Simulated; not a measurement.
Input and command of a calculation (plane waves; scalar-relativistic PAW potentials unless the input names others):

```yaml
crystal:
  lattice:
    - [3.8109987816, 0.0, 0.0]
    - [-1.9054993908, 3.3004217586, 0.0]
    - [0.0, 0.0, 6.234]
  atoms:
    - { symbol: Zn, position: [0.3333333333, 0.6666666667, 0.0] }
    - { symbol: Zn, position: [0.6666666667, 0.3333333333, 0.5] }
    - { symbol: S, position: [0.3333333333, 0.6666666667, 0.4451539942] }
    - { symbol: S, position: [0.6666666667, 0.3333333333, 0.885] }
basis:
  ecutwfc: 420
kpoints:
  mp_grid: { grid: [12, 12, 6] }
hamiltonian:
  xc: pbe
scf:
  occupations: { method: gaussian, width: 0.05 }
  convergence: { dr2_threshold: 1.0e-14 }
  max_iter: 50
output:
  forces: true
  eigenvalues: true
  stress: true
```

```bash
dft run input.yaml --threads 2 --pin off --max-ram 5120MiB --backend cpu --events-out ev --progress --plain --runs-dir out
```

Abridged log:
```
Basis set: ecut = 420 eV, 1521 PW (Γ), exchange–correlation on 54×54×90 points (8 copies of the dense FFT grid, shifted against one another)
Bands: 22, of which v1, the nominal top of the filled ones, is band 18 counted from 1 (17 counted from 0)
Symmetry: 6 space group operations
k-points: 100 of 864 (time reversal used)
SCF iter   1: F=—  HF=-8444.926421 eV  |F-HF|=—  |Δ(HF+E_count)|=         —  Δρ=9.43e-4  dr2=4.63e-4  ethr=1.77e-3  ⟨swp⟩=5.9  Hψ=10560  notcnv=0
SCF iter   2: F=—  HF=-8444.926478 eV  |F-HF|=—  |Δ(HF+E_count)|=   5.67e-5  Δρ=5.49e-4  dr2=1.82e-4  ethr=1.29e-6  ⟨swp⟩=3.0  Hψ=5163  notcnv=0
SCF iter   3: F=—  HF=-8444.926612 eV  |F-HF|=—  |Δ(HF+E_count)|=   1.34e-4  Δρ=2.04e-4  dr2=2.89e-5  ethr=5.05e-7  ⟨swp⟩=2.0  Hψ=3997  notcnv=0
SCF iter   4: F=—  HF=-8444.926593 eV  |F-HF|=—  |Δ(HF+E_count)|=   1.89e-5  Δρ=1.18e-4  dr2=9.02e-6  ethr=8.03e-8  ⟨swp⟩=2.0  Hψ=3800  notcnv=0
SCF iter   5: F=—  HF=-8444.926592 eV  |F-HF|=—  |Δ(HF+E_count)|=   1.33e-6  Δρ=4.53e-5  dr2=2.71e-6  ethr=2.51e-8  ⟨swp⟩=2.0  Hψ=3612  notcnv=0
SCF iter   6: F=—  HF=-8444.926595 eV  |F-HF|=—  |Δ(HF+E_count)|=   3.35e-6  Δρ=1.37e-5  dr2=3.58e-7  ethr=7.53e-9  ⟨swp⟩=2.1  Hψ=3830  notcnv=0
SCF iter   7: F=—  HF=-8444.926596 eV  |F-HF|=—  |Δ(HF+E_count)|=   2.21e-7  Δρ=1.08e-5  dr2=5.60e-8  ethr=9.96e-10  ⟨swp⟩=2.0  Hψ=3962  notcnv=0
SCF iter   8: F=—  HF=-8444.926596 eV  |F-HF|=—  |Δ(HF+E_count)|=   5.27e-9  Δρ=4.94e-6  dr2=1.75e-8  ethr=1.56e-10  ⟨swp⟩=2.0  Hψ=3715  notcnv=0
SCF iter   9: F=—  HF=-8444.926596 eV  |F-HF|=—  |Δ(HF+E_count)|=   3.17e-9  Δρ=1.62e-6  dr2=1.61e-9  ethr=4.85e-11  ⟨swp⟩=2.0  Hψ=3624  notcnv=0
SCF iter  10: F=—  HF=-8444.926596 eV  |F-HF|=—  |Δ(HF+E_count)|=  1.91e-10  Δρ=2.68e-7  dr2=6.57e-11  ethr=4.46e-12  ⟨swp⟩=2.0  Hψ=3893  notcnv=0
SCF iter  11: F=—  HF=-8444.926596 eV  |F-HF|=—  |Δ(HF+E_count)|=  8.00e-11  Δρ=6.03e-8  dr2=4.69e-12  ethr=1.83e-13 (applied; sched 1.00e-12)  ⟨swp⟩=2.1  Hψ=3908  notcnv=0
SCF iter  12: F=—  HF=-8444.926596 eV  |F-HF|=—  |Δ(HF+E_count)|=  9.09e-12  Δρ=2.99e-8  dr2=7.11e-13  ethr=1.30e-14 (applied; sched 1.00e-12)  ⟨swp⟩=2.0  Hψ=3930  notcnv=0
SCF iter  13: F=—  HF=-8444.926596 eV  |F-HF|=—  |Δ(HF+E_count)|=  1.82e-12  Δρ=7.34e-9  dr2=7.95e-14  ethr=1.97e-15 (applied; sched 1.00e-12)  ⟨swp⟩=2.0  Hψ=3941  notcnv=0
SCF iter  14: F=—  HF=-8444.926596 eV  |F-HF|=—  |Δ(HF+E_count)|=  3.64e-12  Δρ=4.86e-9  dr2=1.57e-14  ethr=2.21e-16 (applied; sched 1.00e-12)  ⟨swp⟩=2.0  Hψ=3916  notcnv=0
SCF iter  15: F=-8444.926596 eV  HF=-8444.926596 eV  |F-HF|=1.82e-12  |Δ(HF+E_count)|=    0.00e0  Δρ=2.73e-9  dr2=4.97e-15  ethr=1.00e-12  ⟨swp⟩=4.0  Hψ=7194  notcnv=0
SCF 1 converged in 15 iterations: F = -8444.926596 eV  dr2 = 4.97e-15
SCF converged after 15 iterations
Free energy (F): -8444.926596 eV
Harris-Foulkes:  -8444.926596 eV  (|F-HF|=1.82e-12)
Internal energy: -8444.926596 eV  (E = F + TS)
E sigma→0 (E₀):  -8444.926596 eV
Fermi energy:    6.968769 eV
--- Forces (eV/Å), atoms counted from 1 ---
  atom   1  Zn     0.00000000     0.00000000     0.51375308
  atom   2  Zn     0.00000000     0.00000000     0.45414447
  atom   3  S      0.00000000     0.00000000    -1.93829525
  atom   4  S      0.00000000     0.00000000     0.97039756
--- Stress (GPa, compression-positive) ---
        6.276957       0.000000       0.000000
        0.000000       6.276957       0.000000
        0.000000       0.000000       1.388212
  P = ⅓ Tr σ = 4.6474 GPa (46.474 kbar)
```

One setting here is needlessly strict: a threshold far tighter than needed (scf.convergence.dr2_threshold: not typed → 1e-14). It leaves the result as it was and can only cost iterations: the run converged in 15 SCF iterations (reference: 7) with an energy at zero smearing within 0.01 meV/atom of the reference's, pressure 4.65 GPa, largest force 1.938 eV/Å, gap on the mesh 2.23 eV. A reference run from the same start on usual settings converged with pressure 4.65 GPa, largest force 1.938 eV/Å, gap on the mesh 2.23 eV.

Time: 15 s on 2 threads of Intel(R) Xeon(R) Platinum 8259CL CPU @ 2.50GHz (Skylake/Cascade Lake), on a shared host, peak memory 0.47 GiB.